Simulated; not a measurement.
**Density of states of RbLaS₂**

```
Rb La S
1.0
     2.14800    1.24015    7.64333
    -2.14800    1.24015    7.64333
     0.00000   -2.48030    7.64333
Rb La S
1 1 2
Direct
  0.00000 0.00000 0.00000
  0.50000 0.50000 0.50000
  0.23370 0.23370 0.23370
  0.76630 0.76630 0.76630
```

The cell comes from COD entry 4030785, which wasn't checked; take it as a given geometry.

No spin–orbit coupling, which matters for the heavy atoms here.

The calculation used an electronic-structure code, DFT, LDA, all-electron LAPW, scalar-relativistic.

Settings: a Γ-centred 7×7×7 k mesh, Fermi–Dirac smearing of 0.01 eV, basis error target 0.5 meV/atom, no spin polarisation.

States per eV and cell, averaged over 0.4 eV, from -9.8 to 3.6 eV, with energies (bin centres) from the valence-band top; empty bins are left out. The partial columns, the largest 3 alone, are projections on Löwdin-orthogonalised atomic shells (those that the program's projection atoms carry: the occupied ones and, for some elements, an empty d or f shell; other empty shells have no column), summed over atoms of an element. Weights on diffuse s and p shells depend on that basis and aren't pure angular character.

| E (eV) | total | S 3p | La 4f | Rb 4p |
| --- | --- | --- | --- | --- |
| -9.7 | 2.67 | 0.03 | 0.00 | 2.32 |
| -9.3 | 12.22 | 0.08 | 0.01 | 9.91 |
| -8.9 | 0.35 | 0.00 | 0.00 | 0.23 |
| -2.1 | 1.36 | 0.90 | 0.00 | 0.01 |
| -1.7 | 4.26 | 2.99 | 0.02 | 0.03 |
| -1.3 | 8.58 | 6.40 | 0.05 | 0.05 |
| -0.9 | 5.51 | 4.48 | 0.06 | 0.05 |
| -0.5 | 6.77 | 5.84 | 0.24 | 0.03 |
| -0.1 | 3.52 | 3.16 | 0.18 | 0.02 |
| 2.3 | 0.02 | 0.00 | 0.00 | 0.00 |
| 2.7 | 1.48 | 0.11 | 0.20 | 0.00 |
| 3.1 | 3.45 | 0.19 | 1.17 | 0.00 |
| 3.5 | 16.44 | 0.17 | 14.11 | 0.00 |

(1) Which of the resolved shells contributes most in the top eV of the valence band?

Answers

(1) S 3p, with 85 % of all states there; La 5d follows with 7 %.

Time and hardware: the run behind this (4 atoms in its input) took 35 s of wall time on one thread of Intel Xeon 6975P-C (Granite Rapids), with a peak memory of 0.56 GiB. The command was `dft run input.yaml --threads 1 --pin off --max-ram 4096MiB --backend cpu --events-out ev --progress --plain --runs-dir out`. The host was shared with other jobs. The program was a development build.
